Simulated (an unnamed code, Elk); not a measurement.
GaSb: functional and spin–orbit coupling in an all-electron code

```
Ga Sb
1.0
     0.00000    3.05900    3.05900
     3.05900    0.00000    3.05900
     3.05900    3.05900    0.00000
Ga Sb
1 1
Cartesian
  0.0000 0.0000 0.0000
  4.5885 4.5885 4.5885
```

Atoms are numbered in the order listed.

The cell is COD entry 9008847, as deposited and not checked against the literature; nothing was relaxed. It differs from other determinations.

Computed with Elk 11.2.3 with local patches, DFT, PBE, all-electron APW+lo, Dirac cores, scalar-relativistic bands.

The runs use a Γ-centred 8×8×8 k mesh, Fermi–Dirac smearing of 0.0272 eV, R·Kmax = 8 on the mean sphere radius, lmax = 10, no spin polarisation; the unnamed code's LAPW agrees with Elk's plain run of this crystal within 0.15 eV in the gap (where the two part, Elk's levels and gaps are left out).

Sphere radii are held at Ga 2.21, Sb 2.40 bohr in all runs.

```csv
run,gap on the k mesh (eV),sphere charge Ga1 (e),sphere charge Sb2 (e)
base (PBE),0.03,29.273,48.535
functional revPBE,0.10,29.267,48.534
functional PBEsol,none,29.272,48.534
```

Wall-clock times with 2 atoms in the input: unnamed code, 41 s, on one thread of Arm Neoverse V1 or Arm Neoverse V2 (where recorded). Some hosts were shared, so the times are rough. The unnamed code was a development build.
